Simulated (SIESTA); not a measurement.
## TiPd: equation of state with PBEsol

TiPd:

```
Pd Ti
1.0
     2.81471    0.00000    0.00000
     0.00000    2.81471    0.00000
     0.00000    0.00000    3.86576
Pd Ti
1 1
Direct
  0.50000 0.50000 0.50000
  0.00000 0.00000 0.00000
```

The cell comes from a database or a generator and needn't be the stable form of this composition.

| Property | Result |
| --- | --- |
| Program | SIESTA 5.4.2 |
| Task | equation of state |
| Functional | PBEsol |
| Potentials or basis | PseudoDojo 0.4 standard (PBEsol files) |
| Basis | DZP (energy shift 0.003 Ry; two zetas on semicore shells) |
| Grid cutoff | 800 Ry |
| Energy shift | 0.003 Ry |
| k mesh | 9 × 9 × 7 |
| Occupations | fermi-dirac, width 0.05 eV |
| Spin | no spin polarisation |

The equilibrium volume is 14.97 Å³/atom and the bulk modulus at fixed shape and positions is 176 GPa. The pressure derivative of the bulk modulus is 5.0.

Energy against volume, from the lowest point:
```csv
volume (Å³/atom),energy (meV/atom)
14.395,13.16
14.701,2.74
15.007,0.00
15.313,4.14
15.620,14.20
15.926,29.59
16.232,49.72
```

All runs of the series together: 11 min on 1 thread of Arm Neoverse V1 (shared host).

Caveat: the cell was scaled at fixed shape and fractional positions, which overstates the stiffness of a crystal with free parameters, most of all of layers and chains; the basis of atomic orbitals isn't converged, which shifts pressures, moduli and gaps.
